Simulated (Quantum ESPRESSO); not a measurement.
SrNbO3:

```
CELL_PARAMETERS angstrom
4.06969 0.00000 0.00000
0.00000 4.06969 0.00000
0.00000 0.00000 4.06969
ATOMIC_POSITIONS crystal
Nb 0.00000 0.00000 0.00000
Sr 0.50000 0.50000 0.50000
O 0.50000 0.00000 0.00000
O 0.00000 0.00000 0.50000
O 0.00000 0.50000 0.00000
```

The cell comes from a database or a generator and needn't be the stable form of this composition.

Base run:

* Program: Quantum ESPRESSO 7.5
* Functional: LDA
* Potentials or basis: GBRV 1.5 LDA
* Cutoff: 612 eV
* Density cutoff: 4898 eV
* k mesh: 7 × 7 × 7
* Occupations: fermi-dirac, width 0.05 eV
* Spin: no spin polarisation

Its results: band gap on the k mesh none (metal or under the smearing width); pressure -11.1 GPa.

Question: The run is repeated on the same cell with these changes: functional from LDA to PBEsol; potentials or basis from GBRV 1.5 LDA to GBRV 1.5 PBEsol. What comes out?

Answer: Band gap on the k mesh none (metal or under the smearing width); pressure -6.8 GPa.

Caveats: an odd number of electrons without spin polarisation forces a metal; a magnetic or distorted state may lie lower.

Not every run made on this cell is shown here.

Wall-clock times with 5 atoms in the input: LDA band structure, 59 s; PBEsol band structure, 64 s. They ran on 2 MPI ranks of Arm Neoverse V2. Each time covers all that its run computed. The hosts were shared with other jobs, which can slow a run.
